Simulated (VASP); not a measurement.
TlCu2S2 (Thalcusite) in VASP: the effect of strain

Crystal: TlCu2S2 (Thalcusite).

```xyz
5
Lattice="-1.8885 1.8885 6.4220 1.8885 -1.8885 6.4220 1.8885 1.8885 -6.4220" Properties=species:S:1:pos:R:3 pbc="T T T"
Tl    0.0000    0.0000    0.0000
Cu    1.8885    0.0000    3.2110
Cu    0.0000    1.8885    3.2110
S     0.0000    0.0000    8.2201
S     0.0000    0.0000    4.6238
```

The cell isn't the ideal one: strain = -0.04.

Alike in all runs:

* Program: VASP 6.6.1
* Task: single point
* Functional: PBE
* Potentials or basis: VASP PAW PBE potentials, release 64 (Tl_d, Cu, S)
* Cutoff: 520 eV
* k mesh: 7 × 7 × 7
* Occupations: fermi-dirac, width 0.05 eV
* Spin: no spin polarisation
* Strain kind: uniaxial_z
* Further INCAR settings: ALGO = Normal; EDIFF = 1e-07

| strain | pressure (GPa) | largest force (eV/Å) |
| --- | --- | --- |
| -0.04 | 2.5 | 0.38 |
| -0.02 | ? | ? |
| -0.01 | 0.2 | 0.64 |
| 0 | -0.4 | 0.73 |
| 0.01 | -1.1 | 0.81 |
| 0.02 | -1.7 | 0.89 |
| 0.04 | -2.8 | 1.03 |

What does the run with strain -0.02 give?

Pressure 1.0 GPa; largest force 0.56 eV/Å.

Worked out: A parabola through the other rows of the pressure, of slope -73.5 GPa per unit of strain there, gives 1.0 GPa, against the run's 1.0. A parabola through the other rows of the largest force, of slope 8.75 eV/Å per unit of strain there, gives 0.56 eV/Å, against the run's 0.56.

Caveats: the run has no spin polarisation; forces of over 1 eV/Å show positions far from the minimum, so gaps and moduli don't describe the material at rest (some runs).

Cost: 7 timed runs behind this (PBE single point; inputs of 5 atoms) took 5.8 to 7.8 min of wall time each (median 6.3 min), on one MPI rank of Intel Xeon Platinum 8488C (Sapphire Rapids). Launch command: `mpirun -np 1 vasp_std > vasp.out`. The hosts were shared with other jobs, which can slow a run.
